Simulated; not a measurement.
## EuAl2Si2

Level of theory: DFT, PBE, scalar-relativistic, collinear spin; plane waves to 420 eV with PAW datasets, 8×8×4 k-mesh, Gaussian smearing of 0.05 eV. The datasets are the program's generated set soft_2.

```yaml
crystal:
  lattice:
    - [4.19483, 0.00000, 0.00000]
    - [-2.09742, 3.63283, 0.00000]
    - [0.00000, 0.00000, 7.01038]
  atoms:
    - { symbol: Eu, position: [0.00000, 0.00000, 0.00000] }
    - { symbol: Al, position: [0.33333, 0.66667, 0.63369] }
    - { symbol: Al, position: [0.66667, 0.33333, 0.36631] }
    - { symbol: Si, position: [0.33333, 0.66667, 0.26514] }
    - { symbol: Si, position: [0.66667, 0.33333, 0.73486] }
```

The chain of runs began from a measured cell (COD), expanded in volume.

Magnetic state: ferromagnetic, site spin moments Eu 6.67 μB.

The run above is the reference. The same cell was run again with other input settings; several of them aren't fit for production, so the rows show the settings' effect and aren't properties of the material.

```tsv
keys changed	outcome	ΔE (meV/atom)	P (GPa)	gap on the mesh (eV)	cell moment (μB)	largest force component (eV/Å)	SCF iterations	rough core-seconds	new warnings
none (reference)	converged	0.0	0.0	metal	6.83	0.004	–	–	–
scf.occupations.width: 0.05 → null; scf.occupations.method: "gaussian" → "tetrahedron"	converged	0.0	0.1	metal	6.92	0.018	17	20	band table not solved further; tetrahedron derivatives may miss energy slope
hamiltonian.dispersion: "d3bjatm"	converged	–	-2.3	metal	6.83	0.018	11	14	–
basis.ecutrho_ratio: 4 → 12; scf.n_extra_bands: 8; scf.occupations.width: 0.05 → 0.15	converged	0.3	0.0	metal	6.83	0.011	11	16	–
crystal.symmetry: {"detect": false}	converged	0.0	0.0	metal	6.83	0.004	11	80	–
scf.n_extra_bands: 8	converged	0.0	0.0	metal	6.83	0.004	11	17	–
```

These changes also left energy (to 0.1 meV/atom), pressure, gap, moment and forces as in the reference: scf.convergence.dr2_threshold: 0.0001.

ΔE is the energy with the smearing extrapolated to zero. It is left out where the change alters the Hamiltonian or the spin treatment. The varied runs start from atomic densities (corrected by the program's trained start where that serves), with the default search for lower states unless a row changes it, while the reference went on from a saved state, so a magnet may end in another state whatever the setting.

Problem. What happens with these changes: hamiltonian.hubbard: {"sites": [{"species": "Eu", "l": "f", "u_eff": 1.0}], "double_counting": "fll"}?

Solution. outcome converged, P (GPa) 0.3, gap on the mesh (eV) metal, cell moment (μB) 6.91, largest force component (eV/Å) 0.019, SCF iterations 17, rough core-seconds 24, new warnings filled band counts differ across k points.

Problem. What happens with these changes: scf.occupations.width: 0.05 → 0.005; scf.mixing.preconditioner: "kerker"?

Solution. outcome converged, ΔE (meV/atom) 0.0, P (GPa) 0.0, gap on the mesh (eV) metal, cell moment (μB) 6.84, largest force component (eV/Å) 0.003, SCF iterations 11, rough core-seconds 14.

The pair part of a dispersion correction pulls inward (a three-body part mostly pushes out), and in metals and ionic crystals with large ions it often overbinds.

1 further run (cut off, refused for memory, with changed atoms or starts, or in doubt) is left out.

Of the reference: Without a U the 4f levels of Eu lie too near the Fermi level, so their share of the states there, and what hangs on it, is overstated. Scalar-relativistic only: spin–orbit splittings of the heavy atoms' levels are missing. The run wasn't fully tested for a lower electronic state. Site moments are of spin, integrated over atomic spheres.

Hardware used for the timed runs behind this: 4 threads of Arm Neoverse V2. The hosts were shared, and the program was a development build.
